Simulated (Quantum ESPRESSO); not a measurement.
# Ta2Se (P4/nmm) in Quantum ESPRESSO: reference runs

Aim: a first look at Ta2Se with PBEsol, on the cell as given.

Program: Quantum ESPRESSO 7.5. These are calculated values, not measurements. Logs are shortened: lines on timing, memory, paths and dates and some standing lists are left out, and cuts for length are marked.

## Step 1: Starting point

It takes space group P4/nmm (No. 129, tetragonal). Conventional cell: a = 3.375 Å, b = 3.375 Å, c = 9.832 Å, α = 90.00°, β = 90.00°, γ = 90.00°. Around Ta (site symmetry 4mm) lie 9 Ta at 2.83 to 3.17 Å and 1 Se at 2.84 Å. Ta (site symmetry 4mm) is surrounded by 4 Se at 2.67 Å and 4 Ta at 2.90 Å. Se (site symmetry 4mm) is surrounded by 5 Ta at 2.67 to 2.84 Å.

## Step 2: Single point, PBEsol

Input file pw.in:

```
&CONTROL
  calculation = 'scf'
  prefix = 'pwscf'
  outdir = './tmp'
  pseudo_dir = './pseudo'
  tprnfor = .true.
  tstress = .true.
  disk_io = 'low'
/
&SYSTEM
  ibrav = 0
  celldm(1) = 8
  nat = 6
  ntyp = 2
  ecutwfc = 56
  ecutrho = 448
  nbnd = 43
  occupations = 'smearing'
  smearing = 'fd'
  degauss = 0.00367493
/
&ELECTRONS
  conv_thr = 1.2d-09
  electron_maxstep = 120
  mixing_beta = 0.5
/
ATOMIC_SPECIES
Ta   180.9479 ta_pbesol_v1.uspp.F.UPF
Se    78.9710 se_pbesol_v1.uspp.F.UPF
CELL_PARAMETERS alat
  0.7972282088265   0.0000000000000   0.0000000000000
  0.0000000000000   0.7972282088265   0.0000000000000
  0.0000000000000   0.0000000000000   2.3224734071651
ATOMIC_POSITIONS crystal
Ta     0.0000000000    0.5000000000    0.9224000000
Ta     0.5000000000    0.0000000000    0.0776000000
Ta     0.0000000000    0.5000000000    0.2447000000
Ta     0.5000000000    0.0000000000    0.7553000000
Se     0.0000000000    0.5000000000    0.6335000000
Se     0.5000000000    0.0000000000    0.3665000000
K_POINTS automatic
8 8 3 0 0 0
```

Input file pp_density.in:

```
&INPUTPP
  prefix = 'pwscf'
  outdir = './tmp'
  filplot = 'density.dat'
  plot_num = 0
/
&PLOT
  nfile = 1
  filepp(1) = 'density.dat'
  iflag = 3
  output_format = 6
  fileout = 'density.cube'
/
```

Input file pp_potential.in:

```
&INPUTPP
  prefix = 'pwscf'
  outdir = './tmp'
  filplot = 'potential.dat'
  plot_num = 11
/
&PLOT
  nfile = 1
  filepp(1) = 'potential.dat'
  iflag = 3
  output_format = 6
  fileout = 'potential.cube'
/
```

Potentials or basis: GBRV 1.5 PBEsol.

The run is started by

```
> OMP_NUM_THREADS=1 mpirun -n 2 pw.x -nk 2 -in pw.in > pw.out
> OMP_NUM_THREADS=1 mpirun -n 1 pp.x -in pp_density.in > pp_density.out
> OMP_NUM_THREADS=1 mpirun -n 1 pp.x -in pp_potential.in > pp_potential.out
```

pw.out:

```text
This program is part of the open-source Quantum ESPRESSO suite
     for quantum simulation of materials; please cite
         "P. Giannozzi et al., J. Phys.:Condens. Matter 21 395502 (2009);
         "P. Giannozzi et al., J. Phys.:Condens. Matter 29 465901 (2017);
         "P. Giannozzi et al., J. Chem. Phys. 152 154105 (2020);
     in publications or presentations arising from this work. More details at

     Message from routine setup:
     using ibrav=0 with symmetry is DISCOURAGED, use correct ibrav instead

     K-points division:     npool     =       2
     Subspace diagonalization in iterative solution of the eigenvalue problem:
     a serial algorithm will be used

     G-vector sticks info
     --------------------
     sticks:   dense  smooth     PW     G-vecs:    dense   smooth      PW
     Sum        1457     725    221               121077    42741    7053

     Using Slab Decomposition

     bravais-lattice index     =            0
     lattice parameter (alat)  =       8.0000  a.u.
     unit-cell volume          =     755.7637 (a.u.)^3
     number of atoms/cell      =            6
     number of atomic types    =            2
     number of electrons       =        64.00
     number of Kohn-Sham states=           43
     kinetic-energy cutoff     =      56.0000  Ry
     charge density cutoff     =     448.0000  Ry
     scf convergence threshold =      1.2E-09
     mixing beta               =       0.5000
     number of iterations used =            8  plain     mixing
     Exchange-correlation= SLA  PW   PSX  PSC
                           (   1   4  10   8   0   0   0)

     celldm(1)=   8.000000  celldm(2)=   0.000000  celldm(3)=   0.000000
     celldm(4)=   0.000000  celldm(5)=   0.000000  celldm(6)=   0.000000

     crystal axes: (cart. coord. in units of alat)
               a(1) = (   0.797228   0.000000   0.000000 )
               a(2) = (   0.000000   0.797228   0.000000 )
               a(3) = (   0.000000   0.000000   2.322473 )

     reciprocal axes: (cart. coord. in units 2 pi/alat)
               b(1) = (  1.254346  0.000000  0.000000 )
               b(2) = (  0.000000  1.254346  0.000000 )
               b(3) = (  0.000000  0.000000  0.430575 )

     PseudoPot. # 1 for Ta read from file:
     ta_pbesol_v1.uspp.F.UPF
     Pseudo is Ultrasoft + core correction, Zval = 13.0
     Generated by new atomic code, or converted to UPF format
     Using radial grid of  921 points,  7 beta functions with:
                l(1) =   0
                l(2) =   0
                l(3) =   1
                l(4) =   1
                l(5) =   2
                l(6) =   2
                l(7) =   3
     Q(r) pseudized with  6 coefficients,  rinner =    1.300   1.300   1.300
                                                       1.300   1.300   1.300
                                                       1.300

     PseudoPot. # 2 for Se read from file:
     se_pbesol_v1.uspp.F.UPF
     Pseudo is Ultrasoft + core correction, Zval =  6.0
     Generated by new atomic code, or converted to UPF format
     Using radial grid of  877 points,  6 beta functions with:
                l(1) =   0
                l(2) =   0
                l(3) =   1
                l(4) =   1
                l(5) =   2
                l(6) =   2
     Q(r) pseudized with  8 coefficients,  rinner =    1.300   1.300   1.300
                                                       1.300   1.300

     atomic species   valence    mass     pseudopotential
     Ta               13.00   180.94790     Ta( 1.00)
     Se                6.00    78.97100     Se( 1.00)

     16 Sym. Ops., with inversion, found ( 8 have fractional translation)

   Cartesian axes

     site n.     atom                  positions (alat units)
         1        Ta     tau(   1) = (   0.0000000   0.3986141   2.1422495  )
         2        Ta     tau(   2) = (   0.3986141   0.0000000   0.1802239  )
         3        Ta     tau(   3) = (   0.0000000   0.3986141   0.5683092  )
         4        Ta     tau(   4) = (   0.3986141   0.0000000   1.7541642  )
         5        Se     tau(   5) = (   0.0000000   0.3986141   1.4712869  )
         6        Se     tau(   6) = (   0.3986141   0.0000000   0.8511865  )

     number of k points=    30  Fermi-Dirac smearing, width (Ry)=  0.0037
                       cart. coord. in units 2pi/alat
        k(    1) = (   0.0000000   0.0000000   0.0000000), wk =   0.0104167
        k(    2) = (   0.0000000   0.0000000   0.1435251), wk =   0.0208333
        k(    3) = (   0.0000000   0.1567932   0.0000000), wk =   0.0416667
        k(    4) = (   0.0000000   0.1567932   0.1435251), wk =   0.0833333
        k(    5) = (   0.0000000   0.3135865   0.0000000), wk =   0.0416667
        k(    6) = (   0.0000000   0.3135865   0.1435251), wk =   0.0833333
[... 22 lines left out ...]
        k(   29) = (  -0.6271730  -0.6271730   0.0000000), wk =   0.0104167
        k(   30) = (  -0.6271730  -0.6271730   0.1435251), wk =   0.0208333

     Dense  grid:   121077 G-vectors     FFT dimensions: (  48,  48, 125)

     Smooth grid:    42741 G-vectors     FFT dimensions: (  32,  32,  90)

     Initial potential from superposition of free atoms

     starting charge      63.9958, renormalised to      64.0000

     negative rho (up, down):  3.718E-01 0.000E+00
     Starting wfcs are   60 randomized atomic wfcs

     Self-consistent Calculation

     iteration #  1     ecut=    56.00 Ry     beta= 0.50
     Davidson diagonalization with overlap
     ethr =  1.00E-02,  avg # of iterations =  2.0

     negative rho (up, down):  3.814E-01 0.000E+00

     total energy              =    -652.50343940 Ry
     estimated scf accuracy    <       2.16736033 Ry

     iteration #  2     ecut=    56.00 Ry     beta= 0.50
     Davidson diagonalization with overlap
     ethr =  3.39E-03,  avg # of iterations =  4.9

     negative rho (up, down):  3.816E-01 0.000E+00

     total energy              =    -650.02494287 Ry
     estimated scf accuracy    <      60.31019310 Ry

     iteration #  3     ecut=    56.00 Ry     beta= 0.50
     Davidson diagonalization with overlap
     ethr =  3.39E-03,  avg # of iterations =  5.0

     negative rho (up, down):  3.837E-01 0.000E+00

     total energy              =    -653.83266670 Ry
     estimated scf accuracy    <       0.07460881 Ry

     iteration #  4     ecut=    56.00 Ry     beta= 0.50
     Davidson diagonalization with overlap
     ethr =  1.17E-04,  avg # of iterations =  7.1
[... 46 lines left out ...]
     negative rho (up, down):  3.916E-01 0.000E+00

     total energy              =    -653.83637233 Ry
     estimated scf accuracy    <       0.00000080 Ry

     iteration # 10     ecut=    56.00 Ry     beta= 0.50
     Davidson diagonalization with overlap
     ethr =  1.25E-09,  avg # of iterations =  2.1

     negative rho (up, down):  3.916E-01 0.000E+00

     total energy              =    -653.83637252 Ry
     estimated scf accuracy    <       0.00000004 Ry

     iteration # 11     ecut=    56.00 Ry     beta= 0.50
     Davidson diagonalization with overlap
     ethr =  6.32E-11,  avg # of iterations =  3.4

     negative rho (up, down):  3.916E-01 0.000E+00

     End of self-consistent calculation

          k = 0.0000 0.0000 0.0000 (  5357 PWs)   bands (ev):

   -52.6374 -52.6366 -51.7833 -51.6718 -19.1737 -19.1737 -19.1546 -19.1546
   -19.1042 -19.0585 -18.5124 -18.3337 -18.3337 -18.1074 -17.8705 -17.8705
     0.0480   0.6967   7.8557  10.0331  10.2855  11.5923  11.7710  12.5272
    12.6191  12.6191  13.1730  13.1730  14.5183  15.6305  15.9338  15.9338
    16.1527  16.1527  16.4373  17.0068  17.3970  17.8353  18.1771  18.2401
    18.2401  18.2520  19.2462

          k = 0.0000 0.0000 0.1435 (  5332 PWs)   bands (ev):

   -52.6374 -52.6366 -51.7833 -51.6718 -19.1737 -19.1737 -19.1547 -19.1547
   -19.1047 -19.0580 -18.5124 -18.3337 -18.3337 -18.1074 -17.8705 -17.8705
     0.0651   0.6738   8.1618   9.0006  11.2120  11.5995  11.7592  12.5068
    12.6273  12.6273  13.1618  13.1618  14.5527  15.6319  15.9326  15.9326
    16.1411  16.1411  16.4336  16.7315  16.8376  17.7743  18.1817  18.3207
    18.3207  18.5990  19.2001

          k = 0.0000 0.1568 0.0000 (  5361 PWs)   bands (ev):

   -52.6362 -52.6355 -51.7786 -51.6756 -19.2009 -19.1983 -19.1644 -19.1484
   -19.1150 -19.0573 -18.5017 -18.3730 -18.3207 -18.0701 -17.8911 -17.8899
     0.1917   0.8178   8.0978  10.1356  10.1635  11.4279  11.8167  11.8580
    12.5190  12.6575  12.9981  13.3603  14.7334  15.3801  15.4164  15.7236
    15.9193  16.0817  16.4126  17.4026  17.4054  17.4452  18.1631  18.3353
    18.4968  19.2201  19.5226

          k = 0.0000 0.1568 0.1435 (  5368 PWs)   bands (ev):

   -52.6362 -52.6356 -51.7786 -51.6756 -19.2009 -19.1983 -19.1644 -19.1484
   -19.1155 -19.0568 -18.5016 -18.3731 -18.3207 -18.0701 -17.8911 -17.8899
     0.2063   0.7987   8.3736   9.1270  11.0296  11.5208  11.7102  11.8270
    12.5385  12.7988  12.9691  13.2017  14.8466  15.3820  15.4630  15.6189
    15.8597  16.0365  16.6456  16.9728  17.4077  17.5117  18.1199  18.2140
    18.6442  19.1270  19.1544
[... 192 lines left out ...]
   -52.6252 -52.6251 -51.7283 -51.7119 -19.3471 -19.3280 -19.3212 -19.3076
   -19.0451 -19.0363 -18.5575 -18.5029 -18.2991 -18.2120 -17.9277 -17.8971
     1.5867   1.7259   9.1059   9.5807   9.9003  10.3162  10.6356  11.0959
    12.7344  12.8888  13.1284  13.6240  13.9450  13.9744  14.3211  14.7006
    16.2237  16.6809  18.0626  18.2294  18.5643  18.7345  18.8961  19.1682
    19.7784  19.8452  19.8863

          k = 0.4704-0.6272 0.0000 (  5340 PWs)   bands (ev):

   -52.6243 -52.6243 -51.7194 -51.7194 -19.3630 -19.3630 -19.3186 -19.3186
   -19.0278 -19.0278 -18.5347 -18.5347 -18.2773 -18.2773 -17.9079 -17.9079
     1.7347   1.7347   9.2293   9.2293  10.0641  10.0641  10.9788  10.9788
    12.5101  12.5101  13.4056  13.4056  13.9783  13.9783  14.8361  14.8361
    16.8791  16.8791  18.3590  18.3590  18.8576  18.8576  19.0401  19.0401
    19.6267  19.6267  19.9278

          k = 0.4704-0.6272 0.1435 (  5338 PWs)   bands (ev):

   -52.6243 -52.6243 -51.7193 -51.7193 -19.3630 -19.3630 -19.3186 -19.3186
   -19.0278 -19.0278 -18.5347 -18.5347 -18.2773 -18.2773 -17.9079 -17.9079
     1.7355   1.7355   9.1989   9.1989  10.0924  10.0924  10.9032  10.9032
    12.6919  12.6919  13.4088  13.4088  13.9996  13.9996  14.8603  14.8603
    16.5564  16.5564  18.4713  18.4713  18.7567  18.7567  18.9095  18.9095
    19.6397  19.6398  19.9482

          k =-0.6272-0.6272 0.0000 (  5348 PWs)   bands (ev):

   -52.6234 -52.6234 -51.7185 -51.7185 -19.3777 -19.3777 -19.3338 -19.3338
   -19.0110 -19.0110 -18.5301 -18.5301 -18.3138 -18.3138 -17.9013 -17.9013
     1.7930   1.7930   9.3148   9.3148  10.1026  10.1026  10.6945  10.6945
    12.2802  12.2802  13.7511  13.7511  13.8577  13.8577  15.3732  15.3732
    17.0480  17.0480  18.5164  18.5164  19.0141  19.0141  19.2209  19.2209
    19.6265  19.6265  19.7933

          k =-0.6272-0.6272 0.1435 (  5316 PWs)   bands (ev):

   -52.6234 -52.6234 -51.7185 -51.7185 -19.3776 -19.3776 -19.3338 -19.3338
   -19.0110 -19.0110 -18.5301 -18.5301 -18.3138 -18.3138 -17.9013 -17.9013
     1.7937   1.7937   9.3187   9.3187  10.0956  10.0956  10.5734  10.5734
    12.5506  12.5506  13.7505  13.7505  13.8609  13.8609  15.3959  15.3959
    16.6210  16.6210  18.5691  18.5691  19.0149  19.0150  19.0727  19.0727
    19.6098  19.6098  19.9987

     the Fermi energy is    15.7740 ev

!    total energy              =    -653.83637253 Ry
     estimated scf accuracy    <          1.0E-09 Ry
     smearing contrib. (-TS)   =      -0.00195478 Ry
     internal energy E=F+TS    =    -653.83441775 Ry

     The total energy is F=E-TS. E is the sum of the following terms:
     one-electron contribution =    -203.07205620 Ry
     hartree contribution      =     130.42384370 Ry
     xc contribution           =    -227.09591293 Ry
     ewald contribution        =    -354.09029233 Ry

     convergence has been achieved in  11 iterations

     negative rho (up, down):  3.916E-01 0.000E+00

     Forces acting on atoms (cartesian axes, Ry/au):

     atom    1 type  1   force =     0.00000000    0.00000000    0.00538469
     atom    2 type  1   force =     0.00000000    0.00000000   -0.00538469
     atom    3 type  1   force =     0.00000000    0.00000000   -0.00711595
     atom    4 type  1   force =     0.00000000    0.00000000    0.00711595
     atom    5 type  2   force =     0.00000000    0.00000000    0.00416439
     atom    6 type  2   force =     0.00000000    0.00000000   -0.00416439

     Total force =     0.013927     Total SCF correction =     0.000133

     Computing stress (Cartesian axis) and pressure

     negative rho (up, down):  3.916E-01 0.000E+00
          total   stress  (Ry/bohr**3)                   (kbar)     P=      -29.60
  -0.00021077   0.00000000   0.00000000          -31.01        0.00        0.00
   0.00000000  -0.00021077   0.00000000            0.00      -31.01        0.00
   0.00000000   0.00000000  -0.00018207            0.00        0.00      -26.78

=------------------------------------------------------------------------------=
   JOB DONE.
=------------------------------------------------------------------------------=
```

Run time: 85 s. Hardware: 2 MPI ranks of Arm Neoverse V2, shared host; peak memory 1 GiB.

What came out:

| Quantity | Value |
| --- | --- |
| Free energy | -8895.8970 eV |
| Pressure | -3.0 GPa |
| Largest force | 0.183 eV/Å |
| Band gap on the k mesh | none (metal or under the smearing width) |

Forces in eV/Å, atoms in the order of the input:
```
Ta   0.000  0.000  0.138
Ta   0.000  0.000 -0.138
Ta   0.000  0.000 -0.183
Ta   0.000  0.000  0.183
Se   0.000  0.000  0.107
Se   0.000  0.000 -0.107
```

Levels at points of the mesh, in eV from the Fermi level:
| k point | band 29 | band 30 | band 31 | band 32 | band 33 | band 34 | band 35 | band 36 |
| --- | --- | --- | --- | --- | --- | --- | --- | --- |
| (0.00, 0.00, 0.00) | -1.26 | -0.14 | 0.16 | 0.16 | 0.38 | 0.38 | 0.66 | 1.23 |
| (0.00, -0.50, 0.00) | -1.39 | -1.39 | -1.21 | -1.21 | 0.55 | 0.55 | 1.24 | 1.24 |
| (-0.50, -0.50, 0.00) | -1.92 | -1.92 | -0.40 | -0.40 | 1.27 | 1.27 | 2.74 | 2.74 |

The run has no spin-orbit coupling, so splittings on Ta are missing.
